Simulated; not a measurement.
# Spin–orbit splittings in ZnAg

```
Zn Ag
1.0
     3.15600    0.00000    0.00000
     0.00000    3.15600    0.00000
     0.00000    0.00000    3.15600
Zn Ag
1 1
Cartesian
  1.5780 1.5780 1.5780
  0.0000 0.0000 0.0000
```

Atom numbers follow the list: Zn1, Ag2.

The cell is COD entry 9008800, as deposited and not checked against the literature; nothing was relaxed.

Levels of theory: DFT, PBE, all-electron LAPW, scalar-relativistic; DFT, PBE, all-electron LAPW, Dirac equation with spin-orbit coupling.

Sampling and basis: a Γ-centred 10×10×10 k mesh, Fermi–Dirac smearing of 0.03 eV, basis error target 1 meV/atom, no spin polarisation.

Levels between -6 and 4 eV, each run counted from its own valence-band top where it has a gap, else its Fermi level. Scalar levels are listed once for both spins; with the coupling every spinor state is counted. Levels near the edges of the range can cross them.

Q: At Γ (0.000, 0.000, 0.000) the scalar-relativistic levels are -5.53 (×2), -4.39 (×3). What are they with spin–orbit coupling?

A: -5.57 (×4), -4.46 (×4), -4.15 (×2).

Q: At M (0.500, 0.500, 0.000) the scalar-relativistic levels are -5.20, -4.58 (×2), -4.03, -1.67 (×2), 1.34, 2.17. What are they with spin–orbit coupling?

A: -5.27 (×2), -4.59 (×2), -4.53 (×2), -3.97 (×2), -1.74 (×2), -1.62 (×2), 1.35 (×2), 2.17 (×2).

Q: At X (0.000, 0.500, 0.000) the scalar-relativistic levels are -5.80, -5.24, -5.19 (×2), -4.52, -2.68. What are they with spin–orbit coupling?

A: -5.88 (×2), -5.30 (×2), -5.24 (×2), -5.08 (×2), -4.46 (×2), -2.66 (×2).

Time and hardware: of two timed runs behind this (inputs of 2 atoms), the shorter took 9.5 s of wall time and the longer 2.5 min, on one thread (processor not recorded). The program was a development build.
